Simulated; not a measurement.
Fe:

```xyz
2
Lattice="2.4154 0.0000 0.0000 1.2013 2.3587 0.0000 0.0073 -0.0002 4.2731" Properties=species:S:1:pos:R:3 pbc="T T T"
Fe    0.6084    0.5412    1.0683
Fe    3.0155    1.8173    3.2048
```

This isn't the form of Fe at room conditions, which is bcc.

```yaml
Program: an electronic-structure code
Task: relaxation of cell and atoms
Functional: PBEsol
Potentials_or_basis: all-electron LAPW, scalar-relativistic
Basis_error_allowed: 0.001 eV/atom
k_mesh: 12 × 11 × 6
Occupations: fermi-dirac, width 0.05 eV
Spin: collinear spin, ferromagnetic start
Starting_moments: "[3.0, 3.0] μB"
```

At the start: volume 12.17 Å³/atom.

Problem. How do energy, volume and symmetry change on relaxing?

Solution. Over 10 steps the energy falls by 234.6 meV/atom and the volume is 10.83 Å³/atom (-11.0 %); space group Im-3m (No. 229, to 0.05 Å); moment 4.20 μB per cell.

Step by step:
```
step  energy change (eV)  largest force (eV/Å)  volume (Å³)
   1              0.0000                0.0725        24.34
   2             -0.0659                0.0668        23.17
   3             -0.0867                0.2255        22.24
   4             -0.1530                0.6095        21.43
   5             -0.3007                0.5738        20.78
   6             -0.4518                0.1866        21.37
   7             -0.4681                0.0224        21.67
   8             -0.4688                0.0009        21.66
   9             -0.4688                0.0004        21.66
  10             -0.4692                0.0001        21.66
```

Final structure:
```
Fe
1.0
     2.40432   -0.20524   -0.00213
     0.99533    2.20502   -0.00076
     0.00347   -0.00022    3.93334
Fe
2
Direct
  0.25000 0.25000 0.25000
  0.75000 0.75000 0.75000
```

Cost: the PBEsol cell relaxation behind this (2 atoms in its input) took 10 min of wall time on 2 threads of Intel Xeon Platinum 8488C (Sapphire Rapids), with a peak memory of 1.6 GiB. The command was `dft run input.yaml --threads 2 --pin off --max-ram 6144MiB --backend cpu --events-out ev --progress --plain --runs-dir out`. The host was shared, so the time is rough. The program was a development build.
